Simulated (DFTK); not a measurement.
# HfN (Fm-3m) in DFTK: band structure with PBEsol

Aim: the band structure of HfN with PBEsol.

Program: DFTK 0.8.2. These are calculated values, not measurements. Logs are shortened: lines on timing, memory, paths and dates and some standing lists are left out, and cuts for length are marked.

## (1) Starting point

The structure is cubic, space group Fm-3m (No. 225). Conventional cell: a = 4.512 Å, b = 4.512 Å, c = 4.512 Å, α = 90.00°, β = 90.00°, γ = 90.00°. Hf (site symmetry m-3m) is surrounded by 6 N at 2.26 Å. N (site symmetry m-3m) has 6 Hf at 2.26 Å as nearest neighbours.

## (2) Band structure, PBEsol

File run.jl:

```julia
using DFTK
using PseudoPotentialData
using Unitful, UnitfulAtomic
using LinearAlgebra, Printf
include("save.jl")
disable_threading()

lines     = readlines("POSCAR")
lattice   = austrip(1u"Å") * parse(Float64, lines[2]) * hcat([parse.(Float64, split(l)) for l in lines[3:5]]...)
symbols   = vcat([fill(Symbol(s), parse(Int, n)) for (s, n) in zip(split(lines[6]), split(lines[7]))]...)
positions = [parse.(Float64, split(l)[1:3]) for l in lines[9:8+length(symbols)]]
pseudopotentials = PseudoFamily("cp2k.nc.sr.pbe.v0_1.semicore.gth")
elements = Dict(s => ElementPsp(s, pseudopotentials) for s in unique(symbols))
atoms    = [elements[s] for s in symbols]

build_model(lattice, positions; symmetries=true) =
    model_DFT(lattice, atoms, positions;
              functionals=PBEsol(),
              temperature=austrip(0.05u"eV"),
              smearing=Smearing.FermiDirac(),
              symmetries)
Ecut  = 82.0  # hartree
kgrid = [9, 9, 9]
tol   = 1e-6
to_GPa = ustrip(uconvert(u"GPa", 1u"hartree/bohr^3"))

model = build_model(lattice, positions)
basis = PlaneWaveBasis(model; Ecut, kgrid)
display(basis)
scfres = self_consistent_field(basis;
                               tol,
                               nbandsalg=AdaptiveBands(model; n_bands_converge=13))
display(scfres.energies)
@printf "Fermi level: %.6f eV\n" ustrip(auconvert(u"eV", something(scfres.εF, NaN)))
forces = compute_forces_cart(scfres)
println("Forces (eV/Å)")
for (s, f) in zip(symbols, forces)
    @printf "%-3s %12.6f %12.6f %12.6f\n" s ustrip.(auconvert.(u"eV/Å", f))...
end
stress = compute_stresses_cart(scfres)
println("Stress (GPa)")
display(round.(stress * to_GPa; digits=4))
println("Levels at the first k-point (eV): ", round.(ustrip.(auconvert.(u"eV", scfres.eigenvalues[1][1:scfres.n_bands_converge])); digits=4))
save_scf!(scfres; forces, stress)

points = Dict("G" => [0.0, 0.0, 0.0], "K" => [0.375, 0.375, 0.75], "L" => [0.5, 0.5, 0.5], "U" => [0.625, 0.25, 0.625], "W" => [0.5, 0.25, 0.75], "X" => [0.5, 0.0, 0.5])
segments = [("G", "X", 7), ("X", "W", 4), ("W", "K", 3), ("K", "G", 7), ("G", "L", 6), ("L", "U", 4), ("U", "W", 3), ("W", "L", 5), ("L", "K", 4), ("U", "X", 3)]
kcoords = vcat([[points[a] + t * (points[b] - points[a]) for t in range(0, 1, n)] for (a, b, n) in segments]...)
bands = compute_bands(scfres, ExplicitKpoints(kcoords); n_bands=15, tol=1e-5)
for (k, ε) in zip(bands.basis.kpoints, bands.eigenvalues)
    @printf "%d %8.4f %8.4f %8.4f " k.spin k.coordinate...
    println(join([@sprintf("%9.4f", e) for e in ustrip.(auconvert.(u"eV", ε .- scfres.εF))]))
end
results["band_energies"] = rows(bands.eigenvalues); results["band_kpoints"] = rows(kcoords)
```

File POSCAR:

```
HfN
1.0
    0.0000000000      2.2560000000      2.2560000000
    2.2560000000      0.0000000000      2.2560000000
    2.2560000000      2.2560000000      0.0000000000
Hf N
1 1
Direct
    0.0000000000      0.0000000000      0.0000000000
    0.5000000000      0.5000000000      0.5000000000
```

Potentials or basis: cp2k.nc.sr.pbe.v0_1.semicore.gth (PBE, GTH).

The run is started by

```sh
$ julia --threads=1 run.jl  # save.jl only writes the numbers to a file and isn't shown; printed stress counts tension as positive; times include loading and compiling
```

Output:

```text
PlaneWaveBasis discretization:

    Ecut                 : 82.0 Ha
    fft_size             : (54, 54, 54), 157464 total points
    kgrid                : MonkhorstPack([9, 9, 9])
    num.   red. kpoints  : 729
    num. irred. kpoints  : 35

    Discretized Model(gga_x_pbe_sol+gga_c_pbe_sol, 3D):
        lattice (in Bohr)    : [0         , 4.26322   , 4.26322   ]
                               [4.26322   , 0         , 4.26322   ]
                               [4.26322   , 4.26322   , 0         ]
        unit cell volume     : 154.97 Bohr³

        atoms                : HfN
        pseudopot. family    : PseudoFamily("cp2k.nc.sr.pbe.v0_1.semicore.gth")

        num. electrons       : 17
        spin polarization    : none
        temperature          : 0.0018375 Ha
        smearing             : DFTK.Smearing.FermiDirac()

        terms                : Kinetic()
                               AtomicLocal()
                               AtomicNonlocal()
                               Ewald(nothing)
                               PspCorrection()
                               Hartree()
                               Xc(gga_x_pbe_sol, gga_c_pbe_sol)
                               Entropy()
n     Energy            log10(ΔE)   log10(Δρ)   Diag   Δtime
---   ---------------   ---------   ---------   ----   ------
  1   -57.97086059257                    0.11    4.9    12.3s
  2   -59.04607031297        0.03       -0.15    2.9    8.94s
  3   -59.28012132408       -0.63       -0.78    4.6    10.8s
  4   -59.28706925553       -2.16       -1.18    2.6    8.28s
  5   -59.28838927607       -2.88       -1.57    3.0    7.85s
  6   -59.28839972246       -4.98       -1.65    2.1    7.69s
  7   -59.28865401942       -3.59       -3.14    1.9    6.63s
  8   -59.28866049611       -5.19       -3.48    4.0    9.48s
  9   -59.28866049737       -8.90       -3.64    2.0    6.87s
 10   -59.28866051109       -7.86       -3.85    2.0    7.11s
 11   -59.28866051973       -8.06       -4.67    2.0    6.03s
 12   -59.28866052026       -9.28       -5.64    2.3    7.53s
 13   -59.28866052026      -11.38       -6.07    2.9    7.48s
Energy breakdown (in Ha):
    Kinetic             23.3864885
    AtomicLocal         -22.6014052
    AtomicNonlocal      -10.1182516
    Ewald               -53.1059377
    PspCorrection       5.0970252
    Hartree             6.6728031
    Xc                  -8.6191319
    Entropy             -0.0002509

    total               -59.288660520260
Fermi level: 10.536800 eV
Forces (eV/Å)
Hf      0.000000     0.000000    -0.000000
N       0.000000    -0.000000     0.000000
Stress (GPa)
3×3 StaticArraysCore.SMatrix{3, 3, Float64, 9} with indices SOneTo(3)×SOneTo(3):
  6.0032   0.0     -0.0
 -0.0      6.0032  -0.0
  0.0     -0.0      6.0032
Levels at the first k-point (eV): [-50.5253, -20.2938, -20.2938, -20.2938, -6.9068, 7.4936, 7.4936, 7.4936, 10.2292, 10.2292, 10.2292, 12.3903, 12.5697]
1   0.0000   0.0000   0.0000  -61.0621 -30.8306 -30.8306 -30.8306 -17.4436  -3.0432  -3.0432  -3.0432  -0.3076  -0.3076  -0.3076   1.8535   2.0329   2.0329   9.1162
1   0.0833   0.0000   0.0833  -61.0560 -30.9005 -30.8522 -30.8522 -17.2344  -4.1996  -3.3013  -3.3013  -0.6839   0.3108   0.3108   2.0590   2.1510   3.5090   9.8443
1   0.1667   0.0000   0.1667  -61.0397 -31.0782 -30.9110 -30.9110 -16.7321  -5.8654  -3.6730  -3.6730  -1.5329   1.6942   1.6942   2.4890   2.5163   6.1949  11.7311
1   0.2500   0.0000   0.2500  -61.0173 -31.2940 -30.9907 -30.9907 -16.2693  -6.7769  -3.8539  -3.8539  -2.4414   2.9935   3.2494   3.3089   3.3089   8.4279  14.2961
1   0.3333   0.0000   0.3333  -60.9952 -31.4828 -31.0698 -31.0698 -16.1442  -6.6272  -3.8402  -3.8402  -3.1813   3.5612   4.2019   4.7105   4.7105   9.2734  12.3501
1   0.4167   0.0000   0.4167  -60.9789 -31.6061 -31.1274 -31.1274 -16.2685  -5.8374  -3.7391  -3.7391  -3.6522   4.0297   5.2044   5.5064   5.5064   8.7141   9.8043
[... 38 lines left out ...]
1   0.5625   0.1250   0.5625  -60.9730 -31.6118 -31.2185 -31.1266 -16.1847  -5.4148  -4.9901  -4.1086  -2.5159   4.9974   5.0931   5.4115   6.1287   8.0977   9.6907
1   0.5000   0.0000   0.5000  -60.9730 -31.6483 -31.1484 -31.1484 -16.3524  -5.3740  -3.8130  -3.6845  -3.6845   4.2154   5.7164   5.7164   5.7218   8.0671   8.9740
```

Run time: 2.8 min. Hardware: 1 thread of Intel Xeon Platinum 8488C (Sapphire Rapids), shared host; peak memory 2.1 GiB.

What came out:

| Property | Result |
| --- | --- |
| Free energy | -1613.3266 eV |
| Pressure | -6.0 GPa |
| Band gap on the k mesh | none (metal or under the smearing width) |

Levels at the corners of the path, in eV from the Fermi level:
```
point  band 5  band 6  band 7  band 8  band 9  band 10  band 11  band 12  band 13
    Γ  -17.44   -3.04   -3.04   -3.04   -0.31    -0.31    -0.31     1.85     2.03
    X  -16.35   -5.37   -3.81   -3.68   -3.68     4.22     5.72     5.72     5.72
    W  -15.72   -6.16   -5.44   -5.44    1.15     1.15     5.69     5.73     6.26
    K  -15.77   -6.33   -5.49   -4.94   -0.85     3.96     4.58     6.17     6.80
    Γ  -17.44   -3.04   -3.04   -3.04   -0.31    -0.31    -0.31     1.85     2.03
    L  -14.69   -8.89   -6.16   -6.16    3.39     3.84     3.84     4.28     9.06
    U  -15.77   -6.33   -5.49   -4.94   -0.85     3.96     4.58     6.17     6.80
    W  -15.72   -6.16   -5.44   -5.44    1.15     1.15     5.69     5.73     6.26
    L  -14.69   -8.89   -6.16   -6.16    3.39     3.84     3.84     4.28     9.06
    K  -15.77   -6.33   -5.49   -4.94   -0.85     3.96     4.58     6.17     6.80
    U  -15.77   -6.33   -5.49   -4.94   -0.85     3.96     4.58     6.17     6.80
    X  -16.35   -5.37   -3.81   -3.68   -3.68     4.22     5.72     5.72     5.72
```

Caveat: GTH potentials come without recommended cutoffs, and this one wasn't checked for convergence; the potentials were made for another functional, which shifts forces and pressure; spin-orbit coupling is left out, which moves the levels of the heavy elements.
